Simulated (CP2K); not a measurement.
# Na2Te (Fm-3m) in CP2K: further runs

One crystal, Na2Te, is run at these levels: r2SCAN, TB-mBJ; tasks: band structure.

Everything below comes from runs of CP2K 2026.2. Logs are shortened: lines on timing, memory, paths and dates and some standing lists are left out, and cuts for length are marked.

### 1 The crystal as given

The structure is cubic, space group Fm-3m (No. 225). The conventional cell has a = 7.314 Å, b = 7.314 Å, c = 7.314 Å, α = 90.00°, β = 90.00°, γ = 90.00°. Around Te (site symmetry m-3m) lie 8 Na at 3.17 Å. Na (site symmetry -43m) has 4 Te at 3.17 Å as nearest neighbours.

### 2 Band structure, r2SCAN

na2te_bands.inp reads:

```
&GLOBAL
  PROJECT na2te_bands
  RUN_TYPE ENERGY_FORCE
  PRINT_LEVEL LOW
&END GLOBAL
&FORCE_EVAL
  METHOD QS
  STRESS_TENSOR ANALYTICAL
  &DFT
    BASIS_SET_FILE_NAME BASIS_MOLOPT_UZH
    POTENTIAL_FILE_NAME POTENTIAL_UZH
    &MGRID
      CUTOFF 1400
      REL_CUTOFF 60
      NGRIDS 4
    &END MGRID
    &QS
      METHOD GPW
      EPS_DEFAULT 1.0E-10
    &END QS
    &KPOINTS
      SCHEME MONKHORST-PACK 6 6 6
      GAMMA_CENTERED T
      SYMMETRY T
      SYMMETRY_BACKEND SPGLIB
    &END KPOINTS
    &SCF
      SCF_GUESS ATOMIC
      EPS_SCF 1.0E-6
      MAX_SCF 100
      ADDED_MOS 12
      CHOLESKY OFF
      EPS_EIGVAL 1.0E-7
      &DIAGONALIZATION ON
        ALGORITHM STANDARD
      &END DIAGONALIZATION
      &MIXING ON
        METHOD BROYDEN_MIXING
        ALPHA 0.4
        BETA 1.5
        NBUFFER 8
      &END MIXING
      &SMEAR ON
        METHOD FERMI_DIRAC
        ELECTRONIC_TEMPERATURE [K] 300.557
      &END SMEAR
    &END SCF
    &XC
      &XC_FUNCTIONAL
        &MGGA_X_R2SCAN
        &END MGGA_X_R2SCAN
        &MGGA_C_R2SCAN
        &END MGGA_C_R2SCAN
      &END XC_FUNCTIONAL
    &END XC
    &PRINT
      &KPOINTS ON
      &END KPOINTS
      &MULLIKEN ON
      &END MULLIKEN
      &MO ON
        ENERGIES T
        OCCUPATION_NUMBERS T
        &EACH
          QS_SCF 0
        &END EACH
        ADD_LAST NUMERIC
      &END MO
      &LOWDIN ON
      &END LOWDIN
      &HIRSHFELD ON
        SHAPE_FUNCTION DENSITY
      &END HIRSHFELD
      &BAND_STRUCTURE
        FILE_NAME bands.bs
        ADDED_MOS 4
        &KPOINT_SET
          UNITS B_VECTOR
          NPOINTS 10
          SPECIAL_POINT GAMMA 0.00000000 0.00000000 0.00000000
          SPECIAL_POINT X 0.50000000 0.00000000 0.50000000
          SPECIAL_POINT W 0.50000000 0.25000000 0.75000000
          SPECIAL_POINT K 0.37500000 0.37500000 0.75000000
          SPECIAL_POINT GAMMA 0.00000000 0.00000000 0.00000000
          SPECIAL_POINT L 0.50000000 0.50000000 0.50000000
          SPECIAL_POINT U 0.62500000 0.25000000 0.62500000
          SPECIAL_POINT W 0.50000000 0.25000000 0.75000000
          SPECIAL_POINT L 0.50000000 0.50000000 0.50000000
          SPECIAL_POINT K 0.37500000 0.37500000 0.75000000
        &END KPOINT_SET
        &KPOINT_SET
          UNITS B_VECTOR
          NPOINTS 10
          SPECIAL_POINT U 0.62500000 0.25000000 0.62500000
          SPECIAL_POINT X 0.50000000 0.00000000 0.50000000
        &END KPOINT_SET
      &END BAND_STRUCTURE
    &END PRINT
  &END DFT
  &SUBSYS
    &CELL
      ABC 5.1717789976 5.1717789976 5.1717789976
      ALPHA_BETA_GAMMA 60.0000000005 60.0000000002 60.0000000001
      PERIODIC XYZ
    &END CELL
    &COORD
      SCALED
      Te  0.0000000000 0.0000000000 0.0000000000
      Na  0.7500000000 0.7500000000 0.7500000000
      Na  0.2500000000 0.2500000000 0.2500000000
    &END COORD
    &KIND Te
      BASIS_SET TZVP-MOLOPT-SCAN-GTH-q6
      POTENTIAL GTH-SCAN-q6
    &END KIND
    &KIND Na
      BASIS_SET TZVP-MOLOPT-SCAN-GTH-q9
      POTENTIAL GTH-SCAN-q9
    &END KIND
    &PRINT
      &ATOMIC_COORDINATES ON
      &END ATOMIC_COORDINATES
      &CELL ON
      &END CELL
    &END PRINT
  &END SUBSYS
  &PRINT
    &FORCES ON
    &END FORCES
    &STRESS_TENSOR ON
    &END STRESS_TENSOR
  &END PRINT
&END FORCE_EVAL
```

Potentials or basis: POTENTIAL_UZH Te GTH-SCAN-q6, Na GTH-SCAN-q9; TZVP-MOLOPT-SCAN-GTH basis.

Launch:

```console
OMP_NUM_THREADS=1 cp2k.psmp -i na2te_bands.inp -o na2te_bands.out
```

na2te_bands.out:

```text

 CP2K| version string:                                       CP2K version 2026.2
 CP2K| Input file name                                           na2te_bands.inp

 GLOBAL| Force Environment number                                              1
 GLOBAL| Basis set file name                                    BASIS_MOLOPT_UZH
 GLOBAL| Potential file name                                       POTENTIAL_UZH
 GLOBAL| MM Potential file name                                     MM_POTENTIAL
 GLOBAL| Coordinate file name                                      __STD_INPUT__
 GLOBAL| Method name                                                        CP2K
 GLOBAL| Project name                                                na2te_bands
 GLOBAL| Run type                                                   ENERGY_FORCE
 GLOBAL| FFT library                                                       FFTW3
 GLOBAL| Diagonalization library                                       ScaLAPACK
 GLOBAL| Cholesky decomposition library                                ScaLAPACK
 GLOBAL| DGEMM library                                                      BLAS
 GLOBAL| Direct generalized diagonalization requested                          F
 GLOBAL| Matrix multiplication library                                 ScaLAPACK
 GLOBAL| Global print level                                                  LOW
 GLOBAL| Total number of message passing processes                             1
 GLOBAL| Number of threads for this process                                    1
 GLOBAL| CPU model name                                 Intel(R) Xeon(R) 6975P-C

 CELL| Volume [angstrom^3]:                                            97.814869
 CELL| Vector a [angstrom]:       5.172     0.000     0.000   |a| =     5.171779
 CELL| Vector b [angstrom]:       2.586     4.479     0.000   |b| =     5.171779
 CELL| Vector c [angstrom]:       2.586     1.493     4.223   |c| =     5.171779
 CELL| Angle (b,c), alpha [degree]:                                    60.000000
 CELL| Angle (a,c), beta  [degree]:                                    60.000000
 CELL| Angle (a,b), gamma [degree]:                                    60.000000
 CELL| Numerically orthorhombic:                                              NO
 CELL| Periodicity                                                           XYZ

 CELL_REF| Volume [angstrom^3]:                                        97.814869
 CELL_REF| Vector a [angstrom     5.172     0.000     0.000   |a| =     5.171779
 CELL_REF| Vector b [angstrom     2.586     4.479     0.000   |b| =     5.171779
 CELL_REF| Vector c [angstrom     2.586     1.493     4.223   |c| =     5.171779
 CELL_REF| Angle (b,c), alpha [degree]:                                60.000000
 CELL_REF| Angle (a,c), beta  [degree]:                                60.000000
 CELL_REF| Angle (a,b), gamma [degree]:                                60.000000
 CELL_REF| Numerically orthorhombic:                                          NO
 CELL_REF| Periodicity                                                       XYZ
[... 9 lines left out ...]
 TOTAL NUMBERS AND MAXIMUM NUMBERS

  Total number of            - Atomic kinds:                                   2
                             - Atoms:                                          3
                             - Shell sets:                                     3
                             - Shells:                                        19
                             - Primitive Cartesian functions:                 18
                             - Cartesian basis functions:                     38
                             - Spherical basis functions:                     37

  Maximum angular momentum of- Orbital basis functions:                        2
                             - Local part of the GTH pseudopotential:          2
                             - Non-local part of the GTH pseudopotential:      4

 MODULE QUICKSTEP: ATOMIC COORDINATES IN ANGSTROM

   Atom Kind Element         X             Y             Z       Z(eff)     Mass
      1    1 Te   52      0.000000      0.000000      0.000000   6.0000 127.6000
      2    2 Na   11      7.757668      4.478892      3.167055   9.0000  22.9898
      3    2 Na   11      2.585889      1.492964      1.055685   9.0000  22.9898

 SCF PARAMETERS         Density guess:                                    ATOMIC
                        --------------------------------------------------------
                        max_scf:                                             100
[... 7 lines left out ...]
                        --------------------------------------------------------
                        level_shift [a.u.]:                             0.000000
                        added MOs                                        12    0
                        --------------------------------------------------------
                        Mixing method:                            BROYDEN_MIXING
                                                charge density mixing in g-space
[... 61 lines left out ...]
    10 Broy./Diag. 0.40E+00    6.5     0.00060991      -104.1743968777 -1.41E-03
    11 Broy./Diag. 0.40E+00    6.0     0.00012492      -104.1766590209 -2.26E-03
    12 Broy./Diag. 0.40E+00    6.3     0.00011438      -104.1774616992 -8.03E-04
    13 Broy./Diag. 0.40E+00    6.7     0.00001499      -104.1775117466 -5.00E-05
    14 Broy./Diag. 0.40E+00    6.7     0.00001079      -104.1775440290 -3.23E-05
    15 Broy./Diag. 0.40E+00    8.6     0.00000141      -104.1775841332 -4.01E-05
    16 Broy./Diag. 0.40E+00    7.1     0.00000089      -104.1775901038 -5.97E-06

  *** SCF run converged in    16 steps ***

  Electronic density on regular grids:        -23.9999999748        0.0000000252
  Core density on regular grids:               23.9999999981       -0.0000000019
  Total charge density on r-space grids:        0.0000000233
  Total charge density g-space grids:           0.0000000233

  Overlap energy of the core charge distribution:               0.00000000000000
  Self energy of the core charge distribution:               -213.34930473965267
  Core Hamiltonian energy:                                     65.31063919368771
  Hartree energy:                                              60.28517951117539
  Exchange-correlation energy:                                -16.42410406903038
  Electronic entropic energy:                                  -0.00000000000000
  Fermi energy:                                                 0.07797448032284

  Total energy:                                              -104.17759010381997
  Total energy (extrapolated to T->0):                       -104.17759010381997

 MO| EIGENVALUES AND OCCUPATION NUMBERS FOR K POINT 1
 MO|
 MO|  Index      Eigenvalue [a.u.]        Eigenvalue [eV]             Occupation
 MO|      1              -1.942850             -52.867637               2.000000
 MO|      2              -1.942808             -52.866496               2.000000
 MO|      3              -0.857439             -23.332104               2.000000
 MO|      4              -0.857404             -23.331152               2.000000
 MO|      5              -0.857404             -23.331152               2.000000
 MO|      6              -0.857133             -23.323779               2.000000
[... 419 lines left out ...]
 MO|     23               0.630456              17.155578               0.000000
 MO|     24               0.747716              20.346378               0.000000
 MO| Sum:                                                              24.000000
 MO| E(Fermi):            0.077974 a.u.          2.121794 eV
 MO| Band gap:            0.092828 a.u.          2.525988 eV

 [... the levels of further k-points ...]

 !-----------------------------------------------------------------------------!
                     Mulliken Population Analysis

 #  Atom  Element  Kind  Atomic population                           Net charge
       1     Te       1          7.041174                             -1.041174
       2     Na       2          8.479414                              0.520586
       3     Na       2          8.479412                              0.520588
 # Total charge                             24.000000                  0.000000

 !-----------------------------------------------------------------------------!

 !-----------------------------------------------------------------------------!
                           Hirshfeld Charges

  #Atom  Element  Kind  Ref Charge     Population                    Net charge
      1       Te     1       6.000          6.411                        -0.411
      2       Na     2       9.000          8.794                         0.206
      3       Na     2       9.000          8.794                         0.206

  Total Charge                                                           -0.000
 !-----------------------------------------------------------------------------!

 LOWDIN POPULATION ANALYSIS

 #  Atom  Element  Kind  Atomic population                           Net charge
       1     Te       1          6.104120                             -0.104120
       2     Na       2          8.947940                              0.052060
       3     Na       2          8.947940                              0.052060
 # Total charge                             24.000000                 -0.000000

 KPOINTS| Band Structure Calculation
 KPOINTS| Number of k-point sets                                               2
 KPOINTS| Number of added MOs/bands                                            4
 KPOINTS| Number of k-points in set    1                                      91
 KPOINTS| In units of b-vector [2pi/Bohr]
 KPOINTS| Special point     1       GAMMA     0.000000     0.000000     0.000000
 KPOINTS| Special point     2           X     0.500000     0.000000     0.500000
 KPOINTS| Special point     3           W     0.500000     0.250000     0.750000
 KPOINTS| Special point     4           K     0.375000     0.375000     0.750000
 KPOINTS| Special point     5       GAMMA     0.000000     0.000000     0.000000
 KPOINTS| Special point     6           L     0.500000     0.500000     0.500000
 KPOINTS| Special point     7           U     0.625000     0.250000     0.625000
 KPOINTS| Special point     8           W     0.500000     0.250000     0.750000
 KPOINTS| Special point     9           L     0.500000     0.500000     0.500000
 KPOINTS| Special point    10           K     0.375000     0.375000     0.750000
 KPOINTS| Number of k-points in set    2                                      11
 KPOINTS| In units of b-vector [2pi/Bohr]
 KPOINTS| Special point     1           U     0.625000     0.250000     0.625000
 KPOINTS| Special point     2           X     0.500000     0.000000     0.500000

 ENERGY| Total FORCE_EVAL ( QS ) energy [hartree]           -104.177581923204158

 FORCES| Atomic forces [hartree/bohr]
 FORCES|   Atom     x               y               z               |f|
 FORCES|      1  9.65045764E-11  1.59276775E-08 -2.64802767E-09   1.61465871E-08
 FORCES|      2 -5.33587658E-07 -4.12783755E-07 -1.13143672E-07   6.84037797E-07
 FORCES|      3  5.37943785E-07  3.87760682E-07  1.23560006E-07   6.74543503E-07
 FORCES| Sum     4.45263185E-09 -9.09539606E-09  7.76830606E-09
 FORCES| Total atomic force                                       1.27631790E-08

 STRESS| Analytical stress tensor [bar]
 STRESS|                        x                   y                   z
 STRESS|      x       -1.23738930882E+03   1.16504974478E+01   8.23837000861E+00
 STRESS|      y        1.16504974478E+01  -1.25084654581E+03   4.86421589929E+00
 STRESS|      z        8.23837000861E+00   4.86421589929E+00  -1.25410348501E+03
 STRESS| 1/3 Trace                                            -1.24744644655E+03
 STRESS| Determinant                                          -1.94079615589E+09

 STRESS| Eigenvectors and eigenvalues of the analytical stress tensor [bar]
 STRESS|                        1                   2                   3
 STRESS| Eigenvalues  -1.25763556622E+03  -1.25744868225E+03  -1.22725509118E+03
 STRESS|      x          -0.236951182453     -0.528344556383      0.815295140961
 STRESS|      y           0.800770824405      0.368967425555      0.471835909677
 STRESS|      z          -0.550109283612      0.764666638882      0.335655638213
```

Wall time 2 min (1 thread of Intel Xeon 6975P-C (Granite Rapids), shared host); peak memory 1.4 GiB.

Results:

```yaml
Free_energy: -2834.8162 eV
Pressure: -0.1 GPa
Band_gap_on_the_k_mesh: 2.53 eV, direct
Band_gap_along_the_path: 2.53 eV, direct
Mulliken_charges: Te -1.04; Na +0.52 e
Hirshfeld_charges: Te -0.41; Na +0.21 e
```

Levels at the corners of the path, in eV from the valence-band top:
```
point  band 8  band 9  band 10  band 11  band 12  band 13  band 14  band 15  band 16  band 17
    Γ  -24.00   -9.43     0.00     0.00     0.00     2.53     6.37     6.37     6.37    11.34
    X  -24.00   -9.12    -1.63    -0.62    -0.62     3.57     5.10     8.51     9.45     9.45
    W  -24.00   -9.12    -1.19    -1.19    -0.74     4.72     6.53     6.80     6.80    10.70
    K  -24.00   -9.13    -1.39    -1.10    -0.49     4.22     5.94     7.67     8.39     8.42
    Γ  -24.00   -9.43     0.00     0.00     0.00     2.53     6.37     6.37     6.37    11.34
    L  -24.01   -9.20    -1.79    -0.20    -0.20     4.09     6.42     6.42     6.82    11.67
    U  -24.00   -9.13    -1.39    -1.10    -0.49     4.22     5.94     7.67     8.39     8.42
    W  -24.00   -9.12    -1.19    -1.19    -0.74     4.72     6.53     6.80     6.80    10.70
    L  -24.01   -9.20    -1.79    -0.20    -0.20     4.09     6.42     6.42     6.82    11.67
    K  -24.00   -9.13    -1.39    -1.10    -0.49     4.22     5.94     7.67     8.39     8.42
    U  -24.00   -9.13    -1.39    -1.10    -0.49     4.22     5.94     7.67     8.39     8.42
    X  -24.00   -9.12    -1.63    -0.62    -0.62     3.57     5.10     8.51     9.45     9.45
```

Caveat: Mulliken charges move with the basis; spin-orbit coupling is left out, which moves the levels of the heavy elements; the basis of atomic orbitals isn't converged, which shifts pressures, moduli and gaps.

[end of part 1 of 2]
